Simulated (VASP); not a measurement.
Crystal: ZrSi.

```
Zr Si
1.0
     0.00000    2.57091    2.57091
     2.57091    0.00000    2.57091
     2.57091    2.57091    0.00000
Zr Si
1 1
Direct
  0.00000 0.00000 0.00000
  0.50000 0.50000 0.50000
```

The cell comes from a database or a generator and needn't be the stable form of this composition.

The cell isn't the ideal one: C -> Si on all its sites, in the parent's cell.

| Property | Result |
| --- | --- |
| Program | VASP 6.6.1 |
| Task | relaxation of cell and atoms |
| Functional | PBE |
| Potentials or basis | VASP PAW PBE potentials, release 64 (Zr_sv, Si) |
| Cutoff | 600 eV |
| k mesh | 6 × 6 × 6 |
| Occupations | gaussian, width 0.1 eV |
| Spin | no spin polarisation |

At the start: pressure 21.5 GPa; volume 16.99 Å³/atom.

**Question.** Where does the relaxation end?

**Answer.** Over 4 steps the energy falls by 157.5 meV/atom and the volume is 19.65 Å³/atom (+15.6 %); space group Fm-3m (No. 225, to 0.05 Å).

Step by step:
```tsv
step	energy change (eV)	largest force (eV/Å)	pressure (GPa)	volume (Å³)
1	0.0000	0.0000	21.49	33.99
2	0.0396	0.0000	-13.72	46.48
3	-0.3147	0.0000	-0.48	39.44
4	-0.3150	0.0000	-0.07	39.29
```

Final structure:
```
CELL_PARAMETERS angstrom
0.00000 2.69833 2.69833
2.69833 0.00000 2.69833
2.69833 2.69833 0.00000
ATOMIC_POSITIONS crystal
Zr 0.00000 0.00000 0.00000
Si 0.50000 0.50000 0.50000
```

Caveat: the volume moved by over 15 % at a fixed basis, so the end points are rough.

Time and hardware: the PBE cell relaxation behind this (2 atoms in its input) needed 19 s of wall time on one MPI rank of Intel Xeon 6975P-C (Granite Rapids). The command was `mpirun -np 1 vasp_std > vasp.out`. The host was shared with other jobs.
